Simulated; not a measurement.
## What DFT gives for VCu$_{3}$Se$_{4}$

```xyz
8
Lattice="5.5860 0.0000 0.0000 0.0000 5.5860 0.0000 0.0000 0.0000 5.5860" Properties=species:S:1:pos:R:3 pbc="T T T"
Cu    0.0000    2.7930    2.7930
Cu    2.7930    0.0000    2.7930
Cu    2.7930    2.7930    0.0000
V     2.7930    2.7930    2.7930
Se    1.4267    1.4267    1.4267
Se    1.4267    4.1593    4.1593
Se    4.1593    4.1593    1.4267
Se    4.1593    1.4267    4.1593
```

Method: PBE, no spin polarisation; PAW, plane waves to 420 eV, 6×6×6 Γ-centred mesh, fermi-dirac occupations (width 0.1 eV), atoms fixed.

Q: What is the formation energy?

A: -0.49 eV an atom against the elements' usual phases (free molecules for gases, crystals otherwise, with no correction for O₂ or N₂), so it is bound against them; other compounds may still compete. Relaxing would lower it.

Q: Give the Bader charges.

A: Bader charges in e: V +1.27, Cu +0.33, Se -0.57. In the mean V gives up most and Se takes most.

Q: Are the atoms at rest?

A: Nearly at rest: the largest force is 0.003 eV/Å.

Q: Is the cell too large or too small?

A: The pressure is 1.1 GPa (compression positive), so with the atoms held at these fractions the cell would first expand.

Q: Is there a gap, and of what kind?

A: The gap is 0.83 eV, indirect (the least direct gap found is 1.19 eV). A semilocal functional usually gives too small a gap.

Origin: a database entry at a rescaled volume. Caveats: no spin polarisation, so a magnetic state may lie lower.

Timing: the run behind this (8 atoms in its input) took 2.2 min of wall time on one thread of Intel Xeon Platinum 8488C (Sapphire Rapids). The command was `dft run input.yaml --threads 1 --pin off --max-ram 2560MiB --backend cpu --events-out ev --progress --plain --runs-dir out`. The host was shared, so the time is rough. The program was a development build.
